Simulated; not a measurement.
# YbS (Fm-3m): further runs

One crystal, YbS, is run at these levels: PBE; tasks: single point.

All numbers are computed with an electronic-structure code; they aren't measurements. Logs are shortened: lines on timing, memory, paths and dates and some standing lists are left out, and cuts for length are marked.

### 1 Starting point

The structure is cubic, space group Fm-3m (No. 225). Conventional cell: a = 5.677 Å, b = 5.677 Å, c = 5.677 Å, α = 90.00°, β = 90.00°, γ = 90.00°. Around Yb (site symmetry m-3m) lie 6 S at 2.84 Å. S (site symmetry m-3m) is surrounded by 6 Yb at 2.84 Å.

### 2 Single point, PBE, collinear spin, program default start

input.yaml

```yaml
crystal:
  lattice:
    - [0.0, 2.8385, 2.8385]
    - [2.8385, 0.0, 2.8385]
    - [2.8385, 2.8385, 0.0]
  atoms:
    - { symbol: Yb, position: [0.5, 0.5, 0.5] }
    - { symbol: S, position: [0.0, 0.0, 0.0] }
hamiltonian:
  xc: pbe
  pseudopotentials: { kind: paw }
magnetization:
  spin_polarized: true
  initial_magnetization: 0.0
  spin_locking: { lock_magnetization: hard }
kpoints:
  mp_grid: { grid: [7, 7, 7] }
scf:
  occupations: { method: fermi_dirac, width: 0.05 }
  lower_state_search: "off"
output:
  forces: true
  stress: true
  eigenvalues: true
  write_density: true
  write_potential: true
  elf: true
  volumetric_format: npy
```

Potentials or basis: built-in PAW.

The run is started by

```console
> dft run input.yaml --threads 2 --pin off --max-ram 5632MiB --backend cpu --events-out ev --progress --plain --runs-dir out
```

What it wrote:

```text
Warning: output.stress: scf.convergence.dr2_threshold = 1e-7 eV (the SCF's general default) is looser than the 2e-10 eV advised for a printed stress (1e-10 eV for each atom of the cell: 2). What an SCF threshold leaves in a stress goes as its square root, and in the free energy as the threshold itself, and one threshold admits the most on a small cell: of the crystals measured, under no hybrid functional and no lock of the moments, on runs that ended without the residual-converged pass, on stresses that held no estimate of that error, the worst erred by over 100 MPa in a component at 1e-7 eV an atom and by under 5 at 1e-10. Set scf.convergence.dr2_threshold to 2e-10 eV or tighter. The threshold is an SCF's pass mark: one that does not reach it within its budget of iterations ends unconverged, or closes short of it on a stop that the run arms, and scf.convergence.dr2_threshold's page says what that costs each kind of run
Warning: RAYON_NUM_THREADS=2 ignored (pool sized by the plan → 2); use --threads N
Engine: dft, x86_64-unknown-linux-gnu
Pseudopotentials: kind: paw
Pseudopotential: Yb, paw, valence charge 24, recommended cutoff 420 eV (normal), Yb.paw
Pseudopotential: S, paw, valence charge 6, recommended cutoff 420 eV (normal), S.paw
Functional definition: PBE
  parameter kappa = 0.804
  parameter beta = 0.06672455060314922
  exchange = pbe_x(kappa = kappa, mu = beta*pi^2/3)
  correlation = pbe_c(beta = beta)
Crystal: 2 atoms, lattice volume = 45.740 Å³
Basis set: ecut = 420 eV, 893 PW (Γ), exchange–correlation on 54×54×54 points (8 copies of the dense FFT grid, shifted against one another)
Bands: 19, of which v1, the nominal top of the filled ones, is band 15 counted from 1 (14 counted from 0)
Symmetry: 48 space group operations
Space group: Fm-3m (ITA 225), of the structure as read, at distance tolerance 3.6e-5 Å
k-points: 20 of 343
Non-local potential: Yb, projectors of the file, l = 0: 3, l = 1: 2, l = 2: 2, l = 3: 3
Non-local potential: S, projectors of the file, l = 0: 2, l = 1: 2, l = 2: 2
PAW form: soft (Blöchl's): semilocal exchange-correlation on the pseudo side does not see the compensation charge
PAW one-centre angular grid: Yb, 590 points (default); XC on 64 Gauss nodes
PAW one-centre angular grid: S, 110 points (default); XC on 64 Gauss nodes
Initial density: superposition of atomic densities (chi_scale 0.1, normalization cell)
Initial wavefunctions: pseudopotential atomic-orbital guess
Functional: x = pbe(κ = 0.804, μ = 0.2195149727645171), c = pbe(β = 0.06672455060314922)
iter 1 solved again at ethr=2.95e-3 eV; its pass at ethr=3.10e-3 eV (dr2=8.86e-1 eV) is discarded
SCF iter   1: F=—  HF=-14701.527304 eV  |F-HF|=—  |Δ(HF+E_count)|=         —  Δρ=1.71e-2 (↑1.71e-2 ↓1.71e-2)  dr2=8.84e-1  dr2_m=0.00e0  M=0.000 μB ∫|m|=0.000 μB  β_m=0.30  ethr=2.95e-3  ⟨swp⟩=1.0  Hψ=2394  notcnv=0
preconditioner: auto → none  [insulator: Δε(μ)=0.341 eV  Ē_g=10.660 eV  σ=0.050 eV  W_gap=0.89  n_scr=14 (ndim 8)  ℏωp=29.1 eV  f_vac=0.000  D(μ)=0.73/eV (n_scr^D=0)  ε∞_Penn≈8.4]
SCF iter   2: F=—  HF=-14701.319735 eV  |F-HF|=—  |Δ(HF+E_count)|=   2.08e-1  Δρ=9.12e-3 (↑9.12e-3 ↓9.12e-3)  dr2=1.85e-1  dr2_m=0.00e0  M=0.000 μB ∫|m|=0.000 μB  β_m=0.36  ethr=2.95e-3  ⟨swp⟩=2.2  Hψ=669  notcnv=0
preconditioner: auto → Kerker (q_TF=auto, 2.543 Å⁻¹)  [metal: Δε(μ)=0.094 eV  Ē_g=10.481 eV  σ=0.050 eV  W_gap=0.43  n_scr=14 (ndim 8)  ℏωp=29.1 eV  f_vac=0.000  D(μ)=1.34/eV (n_scr^D=14)]
spin=Collinear: Kerker preconditioning applied to the charge; magnetization (m = ρ↑ − ρ↓) channel mixes plain (no charge-response kernel on spin).
SCF iter   3: F=—  HF=-14701.341994 eV  |F-HF|=—  |Δ(HF+E_count)|=   2.23e-2  Δρ=1.24e-2 (↑1.24e-2 ↓1.24e-2)  dr2=2.38e-1  dr2_m=0.00e0  M=0.000 μB ∫|m|=0.000 μB  β_m=0.29  ethr=6.15e-4  ⟨swp⟩=3.0  Hψ=742  notcnv=0
SCF iter   4: F=—  HF=-14701.305288 eV  |F-HF|=—  |Δ(HF+E_count)|=   3.67e-2  Δρ=5.04e-3 (↑5.04e-3 ↓5.04e-3)  dr2=3.84e-2  dr2_m=0.00e0  M=0.000 μB ∫|m|=0.000 μB  β_m=0.64  ethr=6.15e-4  ⟨swp⟩=2.6  Hψ=730  notcnv=0
SCF iter   5: F=—  HF=-14701.307842 eV  |F-HF|=—  |Δ(HF+E_count)|=   2.55e-3  Δρ=2.82e-3 (↑2.82e-3 ↓2.82e-3)  dr2=9.87e-3  dr2_m=0.00e0  M=0.000 μB ∫|m|=0.000 μB  β_m=0.59  ethr=1.28e-4  ⟨swp⟩=3.1  Hψ=784  notcnv=0
SCF iter   6: F=—  HF=-14701.309302 eV  |F-HF|=—  |Δ(HF+E_count)|=   1.46e-3  Δρ=2.11e-3 (↑2.11e-3 ↓2.11e-3)  dr2=5.78e-3  dr2_m=0.00e0  M=0.000 μB ∫|m|=0.000 μB  β_m=0.80  ethr=3.29e-5  ⟨swp⟩=1.8  Hψ=578  notcnv=0
SCF iter   7: F=—  HF=-14701.309737 eV  |F-HF|=—  |Δ(HF+E_count)|=   4.35e-4  Δρ=9.52e-4 (↑9.52e-4 ↓9.52e-4)  dr2=1.43e-3  dr2_m=0.00e0  M=0.000 μB ∫|m|=0.000 μB  β_m=0.88  ethr=1.93e-5  ⟨swp⟩=1.0  Hψ=380  notcnv=0
SCF iter   8: F=—  HF=-14701.309566 eV  |F-HF|=—  |Δ(HF+E_count)|=   1.71e-4  Δρ=1.10e-4 (↑1.10e-4 ↓1.10e-4)  dr2=1.67e-5  dr2_m=0.00e0  M=0.000 μB ∫|m|=0.000 μB  β_m=0.94  ethr=4.78e-6  ⟨swp⟩=2.3  Hψ=632  notcnv=0
SCF iter   9: F=—  HF=-14701.309569 eV  |F-HF|=—  |Δ(HF+E_count)|=   3.45e-6  Δρ=6.12e-5 (↑6.12e-5 ↓6.12e-5)  dr2=6.57e-6  dr2_m=0.00e0  M=0.000 μB ∫|m|=0.000 μB  β_m=0.97  ethr=5.58e-8  ⟨swp⟩=2.0  Hψ=511  notcnv=0
SCF iter  10: F=—  HF=-14701.309569 eV  |F-HF|=—  |Δ(HF+E_count)|=   5.69e-7  Δρ=9.34e-6 (↑9.34e-6 ↓9.34e-6)  dr2=1.86e-7  dr2_m=0.00e0  M=0.000 μB ∫|m|=0.000 μB  β_m=0.99  ethr=2.19e-8  ⟨swp⟩=2.1  Hψ=506  notcnv=0
SCF iter  11: F=-14701.309569 eV  HF=-14701.309569 eV  |F-HF|=8.14e-8  |Δ(HF+E_count)|=   1.85e-8  Δρ=5.41e-6 (↑5.41e-6 ↓5.41e-6)  dr2=4.87e-8  dr2_m=0.00e0  M=0.000 μB ∫|m|=0.000 μB  ethr=3.33e-10  ⟨swp⟩=10.0  Hψ=2937  notcnv=0
SCF 1 converged in 11 iterations: F = -14701.309569 eV  dr2 = 4.87e-8
SCF converged after 11 iterations
Stability checked in part: among states of this total moment the steps that led to this state did not find it unstable. No probe was made; neither looks for a lower state of another moment (fixed_total_moment; see scf.lower_state_search)
Magnetization: 0.0000 μB (15.0000 up, 15.0000 down)
Absolute magnetization: 0.0000 μB (∫|ρ↑−ρ↓|)
Spin contamination: 0.0000 ħ² per cell (⟨S²⟩ above its minimum at these occupations)
Per-site moments (μB) at R_I (Å): [(0.0, 1.1708812499999999), (0.0, 1.1708812499999999)]
Free energy (F): -14701.309569 eV
Harris-Foulkes:  -14701.309569 eV  (|F-HF|=8.14e-8)
Internal energy: -14701.298026 eV  (E = F + TS)
E sigma→0 (E₀):  -14701.303797 eV
Entropy (-TS):   -0.011542 eV (-5.771 meV/atom)
Fermi energy:    12.136965 (↑ 12.136965, ↓ 12.136965) eV
--- Per-component energies (eV) ---
  E_band       = 59.275330
  E_kinetic    = 463.898063
  E_local      = -6338.523130  (includes V_loc(G=0)·N_el)
  E_nonlocal   = 577.890778
  E_hartree    = 2768.634708
  E_xc         = -262.428901
  E_vxc        = -293.504224  (∫ρ·V_xc dr)
  E_paw        = -7954.128130  (= ΣΔE_a)
  E_vpaw       = 112.267676  (= ΣTr[D̂ρ^β])
  E_aug_tail   = 0.000005  (compensation charges beyond the density's cutoff)
  E_ewald      = -3956.641420
  E_smearing   = -0.011542  (= −TS)
  E_closure    = -0.000000  (closes the sum)
  Σ components = -14701.309569   (vs F -14701.309569, Δ=0.00e0)
--- Forces (eV/Å), atoms counted from 1 ---
  atom   1  Yb     0.00000000    -0.00000000     0.00000000
  atom   2  S     -0.00000000     0.00000000    -0.00000000
  max |Σ_I F_I| component: 1.02e-28 eV/Å
--- Stress (GPa, compression-positive) ---
       -2.723316      -0.000000       0.000000
        0.000000      -2.723316       0.000000
       -0.000000      -0.000000      -2.723316
  P = ⅓ Tr σ = -2.7233 GPa (-27.233 kbar)
--- Band table (eV; the first three rows and the last of 40) ---
  k-point 0 ↑: bands = ["-39.4428", "-11.7987", "-11.7987", "-11.7987", "-2.0706", "9.2258", "9.2258", "9.2258", "11.7300", "11.8396", "11.8396", "11.8396", "12.0753", "12.0753", "12.0753", "13.0706", "13.7199", "13.7199", "13.7199"]
  k-point 1 ↑: bands = ["-39.4417", "-11.8430", "-11.8024", "-11.8024", "-1.8951", "8.3686", "8.9526", "8.9526", "11.7252", "11.8147", "11.8147", "11.8402", "11.9242", "11.9587", "11.9587", "13.5867", "14.1259", "14.1259", "14.4051"]
  k-point 2 ↑: bands = ["-39.4392", "-11.9398", "-11.8106", "-11.8106", "-1.4736", "6.9930", "8.4434", "8.4434", "11.7094", "11.7727", "11.7727", "11.8415", "11.8416", "11.8448", "11.8448", "13.9754", "15.1493", "15.1493", "16.1704"]
  k-point 19 ↓: bands = ["-39.4352", "-11.9268", "-11.9262", "-11.8617", "-1.2099", "7.3082", "7.6626", "8.0543", "11.7289", "11.7483", "11.7792", "11.7882", "11.8044", "11.8280", "11.8551", "14.0317", "15.2581", "15.8020", "17.3556"]
```

It took 1.2 s on 2 threads of Intel Xeon Platinum 8488C (Sapphire Rapids), shared host; peak memory 0.35 GiB.

Results:

```
Free energy     : -14701.3096 eV
Pressure        : -2.7 GPa
Net moment      : 0.00 μB per cell
Absolute moment : 0.00 μB per cell
```

Caveat: spin-orbit coupling is left out, which moves the levels of the heavy elements; the total moment is fixed, so each spin has its own Fermi level; without U or exact exchange the f levels are misplaced, which can shift volumes; the thresholds are loose for stress.

### 3 Single point, PBE, collinear spin, ferromagnetic start

input.yaml, as its differences from that of step 2:

```diff
@@ -6,3 +6,3 @@
   atoms:
-    - { symbol: Yb, position: [0.5, 0.5, 0.5] }
+    - { symbol: Yb, position: [0.5, 0.5, 0.5], spin: 0.2 }
     - { symbol: S, position: [0.0, 0.0, 0.0] }
@@ -13,3 +13,3 @@
   spin_polarized: true
-  initial_magnetization: 0.0
+  initial_magnetization: 0.2
   spin_locking: { lock_magnetization: hard }
```

Potentials or basis: built-in PAW.

The run is started by

```console
> dft run input.yaml --threads 2 --pin off --max-ram 5632MiB --backend cpu --events-out ev --progress --plain --runs-dir out
```

Wall time 1.6 s (2 threads of Intel Xeon Platinum 8488C (Sapphire Rapids), shared host); peak memory 0.35 GiB.

Results (log left out):

* Free energy: -14701.2827 eV
* Pressure: -3.0 GPa
* Net moment: 0.20 μB per cell
* Absolute moment: 0.20 μB per cell
* Site moments: Yb +0.15; S +0.00 μB

Caveat: spin-orbit coupling is left out, which moves the levels of the heavy elements; the total moment is fixed, so each spin has its own Fermi level; without U or exact exchange the f levels are misplaced, which can shift volumes; the thresholds are loose for stress. The state reached can hang on the start; a lower one may exist.

### 4 Single point, PBE, collinear spin, ferromagnetic start

input.yaml

```yaml
crystal:
  lattice:
    - [0.0, 2.8385, 2.8385]
    - [2.8385, 0.0, 2.8385]
    - [2.8385, 2.8385, 0.0]
  atoms:
    - { symbol: Yb, position: [0.5, 0.5, 0.5], spin: 0.5 }
    - { symbol: S, position: [0.0, 0.0, 0.0] }
hamiltonian:
  xc: pbe
  pseudopotentials: { kind: paw }
magnetization:
  spin_polarized: true
  initial_magnetization: 0.5
  spin_locking: { lock_magnetization: hard }
kpoints:
  mp_grid: { grid: [7, 7, 7] }
scf:
  occupations: { method: fermi_dirac, width: 0.05 }
  lower_state_search: "off"
output:
  forces: true
  stress: true
  eigenvalues: true
```

The run is started by

```console
> dft run input.yaml --threads 2 --pin off --max-ram 5632MiB --backend cpu --events-out ev --progress --plain --runs-dir out
```

Run time: 1.4 s. Hardware: 2 threads of Intel Xeon Platinum 8488C (Sapphire Rapids), shared host; peak memory 0.35 GiB.

Results (log left out):

| Property | Result |
| --- | --- |
| Free energy | -14701.1300 eV |
| Pressure | -3.3 GPa |
| Net moment | 0.50 μB per cell |
| Absolute moment | 0.50 μB per cell |
| Site moments | Yb +0.32; S +0.02 μB |

Caveat: spin-orbit coupling is left out, which moves the levels of the heavy elements; the total moment is fixed, so each spin has its own Fermi level; without U or exact exchange the f levels are misplaced, which can shift volumes; the thresholds are loose for stress.

### 5 Single point, PBE, collinear spin, ferromagnetic start

input.yaml, as its differences from that of step 4:

```diff
@@ -6,3 +6,3 @@
   atoms:
-    - { symbol: Yb, position: [0.5, 0.5, 0.5], spin: 0.5 }
+    - { symbol: Yb, position: [0.5, 0.5, 0.5], spin: 0.8 }
     - { symbol: S, position: [0.0, 0.0, 0.0] }
@@ -13,3 +13,3 @@
   spin_polarized: true
-  initial_magnetization: 0.5
+  initial_magnetization: 0.8
   spin_locking: { lock_magnetization: hard }
```

The run is started by

```console
> dft run input.yaml --threads 2 --pin off --max-ram 5632MiB --backend cpu --events-out ev --progress --plain --runs-dir out
```

It took 1.4 s on 2 threads of Intel Xeon Platinum 8488C (Sapphire Rapids), shared host; peak memory 0.34 GiB.

The run converged. Its results:

```
Free energy     : -14700.8570 eV
Pressure        : -4.1 GPa
Net moment      : 0.80 μB per cell
Absolute moment : 0.80 μB per cell
Site moments    : Yb +0.51; S +0.04 μB
```

Caveat: spin-orbit coupling is left out, which moves the levels of the heavy elements; the total moment is fixed, so each spin has its own Fermi level; without U or exact exchange the f levels are misplaced, which can shift volumes; the thresholds are loose for stress.

### 6 Overview

```tsv
spin	fixed moment (μB)	pressure (GPa)	moment (μB)
collinear, program default start	0.0	-2.7	0.00
collinear, ferromagnetic start	0.2	-3.0	0.20
collinear, ferromagnetic start	0.5	-3.3	0.50
collinear, ferromagnetic start	0.8	-4.1	0.80
```

Alike in all rows: task single point; level PBE; potentials or basis built-in PAW; cell as given; k mesh 7 × 7 × 7; cutoff (eV) 420; smearing fermi-dirac 0.05 eV.

Caveats: spin-orbit coupling is left out, which moves the levels of the heavy elements; the total moment is fixed, so each spin has its own Fermi level; without U or exact exchange the f levels are misplaced, which can shift volumes; the thresholds are loose for stress.

Absolute energies hang on the potentials; compare differences alone.
